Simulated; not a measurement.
Input file:

```yaml
crystal:
  lattice:
    - [0.0, 2.165, 2.165]
    - [2.165, 0.0, 2.165]
    - [2.165, 2.165, 0.0]
  atoms:
    - { symbol: Be, position: [0.25, 0.25, 0.25] }
    - { symbol: Be, position: [0.7707852194, 0.7292147806, 0.7707852194] }
    - { symbol: C, position: [0.0, 0.0, 0.0] }
basis:
  ecutwfc: 420
kpoints:
  mp_grid: { grid: [12, 12, 12] }
hamiltonian:
  xc: pbesol
scf:
  occupations: { method: gaussian, width: 0.02 }
output:
  forces: true
  stress: true
  eigenvalues: true
```

Run as
```bash
dft run input.yaml --threads 1 --pin off --max-ram 1331MiB --backend cpu --events-out ev --progress --plain --runs-dir out
```

Computed with DFT PBEsol, scalar-relativistic, plane waves, PAW.

From the run's log, abridged:

```
Pseudopotentials: kind: paw
Pseudopotential: Be, paw, valence charge 2, recommended cutoff 420 eV (normal)
Pseudopotential: C, paw, valence charge 4, recommended cutoff 420 eV (normal)
Functional definition: PBEsol
Crystal: 3 atoms, lattice volume = 20.296 Å³
Basis set: ecut = 420 eV, 411 PW (Γ), exchange–correlation on 48×48×48 points (8 copies of the dense FFT grid, shifted against one another)
Bands: 8, of which v1, the nominal top of the filled ones, is band 4 counted from 1 (3 counted from 0)
Symmetry: 4 space group operations
Space group: Imm2 (ITA 44), of the structure as read, at distance tolerance 2.7e-5 Å
k-points: 280 of 1728 (time reversal used)
Initial density: superposition of atomic densities (neutral atoms: chi_scale 0, normalization atom), corrected by the library's trained network
Initial wavefunctions: pseudopotential atomic-orbital guess
Functional: x = pbesol(κ = 0.804, μ = 0.12345679), c = pbesol(β = 0.046)
SCF iter   1: F=—  HF=-428.125111 eV  |F-HF|=—  |Δ(HF+E_count)|=         —  Δρ=5.34e-3  dr2=7.07e-3  ethr=1.77e-3  ⟨swp⟩=6.0  Hψ=16858  notcnv=0
SCF iter   2: F=—  HF=-428.123014 eV  |F-HF|=—  |Δ(HF+E_count)|=   2.10e-3  Δρ=1.36e-3  dr2=2.83e-4  ethr=8.83e-5  ⟨swp⟩=2.3  Hψ=5929  notcnv=0
SCF iter   3: F=—  HF=-428.122890 eV  |F-HF|=—  |Δ(HF+E_count)|=   1.24e-4  Δρ=4.27e-4  dr2=2.39e-5  ethr=3.54e-6  ⟨swp⟩=2.6  Hψ=3255  notcnv=0
SCF iter   4: F=—  HF=-428.122862 eV  |F-HF|=—  |Δ(HF+E_count)|=   2.84e-5  Δρ=4.08e-5  dr2=1.37e-7  ethr=2.99e-7  ⟨swp⟩=2.0  Hψ=3113  notcnv=0
SCF iter   5: F=-428.122861 eV  HF=-428.122861 eV  |F-HF|=1.46e-9  |Δ(HF+E_count)|=   1.92e-7  Δρ=3.38e-6  dr2=2.19e-9  ethr=1.71e-9  ⟨swp⟩=2.6  Hψ=3444  notcnv=0
SCF iter   6: F=-428.122861 eV  HF=-428.122861 eV  |F-HF|=3.87e-12  |Δ(HF+E_count)|=  7.28e-10  Δρ=2.12e-7  dr2=7.54e-12  ethr=2.73e-11  ⟨swp⟩=1.1  Hψ=6689  notcnv=0
SCF 1 converged in 6 iterations: F = -428.122861 eV  dr2 = 7.54e-12
SCF converged after 6 iterations
Free energy (F): -428.122861 eV
Harris-Foulkes:  -428.122861 eV  (|F-HF|=3.87e-12)
Internal energy: -428.122861 eV  (E = F + TS)
E sigma→0 (E₀):  -428.122861 eV
Fermi energy:    10.161841 eV
--- Per-component energies (eV) ---
  E_band       = 24.716509
  E_kinetic    = 135.083920
  E_local      = -87.226415  (includes V_loc(G=0)·N_el)
  E_nonlocal   = 35.356579
  E_hartree    = 27.150778
  E_xc         = -88.737648
  E_vxc        = -103.302028  (∫ρ·V_xc dr)
  E_paw        = -209.802069  (= ΣΔE_a)
  E_vpaw       = -9.497133  (= ΣTr[D̂ρ^β])
  E_aug_tail   = 0.000008  (compensation charges beyond the density's cutoff)
  E_ewald      = -239.988178
  E_core_change = 0.040163  (= ΣΔE_core)
  E_smearing   =  0.000000  (= −TS)
--- Forces (eV/Å), atoms counted from 1 ---
  atom   1  Be     0.00000000     0.49212122     0.00000000
  atom   2  Be     0.00000000    -0.97532089     0.00000000
  atom   3  C      0.00000000     0.48320075     0.00000000
--- Stress (GPa, compression-positive) ---
       -2.570878       0.000000      -1.253578
        0.000000      -0.865950       0.000000
       -1.253578       0.000000      -2.570878
  P = ⅓ Tr σ = -2.0026 GPa (-20.026 kbar)
--- Band table (eV; the first three rows and the last of 280) ---
  k-point 0: bands = ["-5.4841", "9.2197", "9.5498", "9.7494", "13.5907", "13.6535", "13.7166", "16.2151"]
  k-point 1: bands = ["-5.3727", "8.6533", "9.0139", "9.4318", "13.8676", "13.9600", "14.3729", "16.4744"]
  k-point 2: bands = ["-5.0412", "6.7449", "8.5622", "8.9857", "14.3849", "14.5964", "15.2037", "17.2123"]
  k-point 279: bands = ["-1.8612", "2.7486", "4.6477", "4.9011", "10.6087", "15.2591", "22.5084", "22.9345"]
```

The run converged.

The PBEsol single point behind this (3 atoms in its input) took 9.8 s of wall time on one thread (processor not recorded). The program was a development build.
